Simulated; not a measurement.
Runs of the program on TaCo3. The structure is cubic, space group Pm-3m (No. 221). Conventional cell: a = 3.670 Å, b = 3.670 Å, c = 3.670 Å, α = 90.00°, β = 90.00°, γ = 90.00°. Ta (site symmetry m-3m) has 12 Co at 2.60 Å as nearest neighbours. Co (site symmetry 4/mmm) is surrounded by 4 Ta at 2.60 Å and 8 Co at 2.60 Å.

| spin | fixed moment (μB) | pressure (GPa) | moment (μB) |
| --- | --- | --- | --- |
| collinear, ferromagnetic start | 4.5 | (a) | 4.50 |
| collinear, ferromagnetic start | 6.0 | 6.9 | 6.00 |
| collinear, program default start | 0.0 | -15.7 | 0.00 |
| collinear, ferromagnetic start | 12.0 | 49.2 | 12.00 |
| collinear, ferromagnetic start | 9.0 | 23.2 | 9.00 |

Alike in all rows: task single point; level PBEsol; potentials or basis built-in PAW; cell as given; k mesh 6 × 6 × 6; cutoff (eV) 420; smearing fermi-dirac 0.05 eV.

Q: Estimate the missing entries.

A: (a) -1.0.

Caveats: the total moment is fixed, so each spin has its own Fermi level; the PAW data sets come from PBE, with cores solved anew for the run's functional, which leaves a small shift of forces and pressure; the thresholds are loose for stress; the pressure on the cell as given is tens of GPa (some runs).

Cost: 5 timed runs behind this (PBEsol single point; inputs of 4 atoms) took 0.94 to 2.2 s of wall time each (median 1.8 s), on 2 threads of Intel Xeon 6975P-C (Granite Rapids). Launch command: `dft run input.yaml --threads 2 --pin off --max-ram 5632MiB --backend cpu --events-out ev --progress --plain --runs-dir out`. The hosts were shared with other jobs. The program was a development build.
